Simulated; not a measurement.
O on a Se site in ZnSe

All numbers are calculated (PBEsol, no spin polarisation, no spin-orbit coupling; PAW set soft_2, 420 eV, k-mesh 2×2×2 shifted by half a step), not measured.

The relaxed host crystal (Kohn–Sham gap 1.24 eV):

```xyz
2
Lattice="0.0000 2.8166 2.8166 2.8166 0.0000 2.8166 2.8166 2.8166 0.0000" Properties=species:S:1:pos:R:3 pbc="T T T"
Zn    0.0000    0.0000    0.0000
Se    4.2249    4.2249    4.2249
```

Supercell of 32 atoms, rows of the matrix [[-1,3,-1],[3,-1,-1],[-1,-1,-1]] times the cell vectors; O on a Se site at (0.750, 0.750, 0.750) in fractions of the cell above. Atoms are relaxed at the host's cell.

Distances from the O atom (Å), by shell of the perfect crystal:

| shell | perfect crystal | relaxed, charge 0 |
| --- | --- | --- |
| 4 Zn | 2.44 | 2.07 |

```csv
charge,gap of the cell on the mesh (eV),carriers
0,2.13,none in the bands
```

On this mesh the host's own supercell has a gap of 3.15 eV.

Formation energy of the neutral defect: -0.57 eV, taking atoms from and to the elements' standard states (no corrections for gases), so it belongs to those chemical potentials alone.

The negative sign shows that O binds the host's other elements more strongly than Se does.

Caveats: semilocal functionals make gaps too small, which shifts levels too; small supercell, so energies and levels can be off by tenths of an eV; the atoms kept the symmetry of the start, so a distorted state could lie lower; O is far smaller than the atom it replaces and is held at the site's centre by symmetry, which is probably a saddle, so distances and energy may not be the defect's.

Run times: 5 of the runs behind this needed 1.3 to 68 s of wall time each (median 8.9 s), on 8 threads of Arm Neoverse V1. Of these: PBEsol cell relaxation (2 atoms), 2.2 s; PBEsol phonon run, 8.9 s; PBEsol single point (32 atoms), 14 s; PBEsol relaxation (32 atoms), 68 s. Each time covers all that its run computed. The machines were shared with other jobs. The program was a development build.
